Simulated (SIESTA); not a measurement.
The system is ScF3.

```
CELL_PARAMETERS angstrom
4.01245 0.00000 0.00000
0.00000 4.01245 0.00000
0.00000 0.00000 4.01245
ATOMIC_POSITIONS crystal
Sc 0.00000 0.00000 0.00000
F 0.00000 0.00000 0.50000
F 0.00000 0.50000 0.00000
F 0.50000 0.00000 0.00000
```

Base run:

* Program: SIESTA 5.4.2
* Functional: PBEsol
* Potentials or basis: PseudoDojo 0.4 standard (PBEsol files)
* Basis: DZP (energy shift 0.003 Ry; two zetas on semicore shells)
* Grid cutoff: 800 Ry
* Energy shift: 0.003 Ry
* k mesh: 7 × 7 × 7
* Occupations: fermi-dirac, width 0.05 eV
* Spin: no spin polarisation

Its results: band gap on the k mesh 6.12 eV, indirect (least direct gap 6.63 eV); pressure 1.9 GPa.

Q: The run is repeated on the same cell with these changes: functional from PBEsol to LDA; potentials or basis from PseudoDojo 0.4 standard (PBEsol files) to PseudoDojo 0.4 standard (LDA files). What comes out?

A: Band gap on the k mesh 6.06 eV, indirect (least direct gap 6.58 eV); pressure -1.6 GPa.

Caveats: the basis of atomic orbitals isn't converged, which shifts pressures, moduli and gaps; an odd mesh through Γ misses points on the zone boundary, where band edges often lie (some runs).

Not every run made on this cell is shown here.

Wall time of the runs with 4 atoms in the input: PBEsol single point, 65 s on one thread of Intel Xeon 6975P-C (Granite Rapids); LDA band structure, 2.2 min on one thread of Intel Xeon at 2.5 GHz (Skylake/Cascade Lake). Launch command: `siesta < ScF3.fdf > ScF3.out 2>&1`. Each time covers all that its run computed. The hosts were shared with other jobs, which can slow a run.
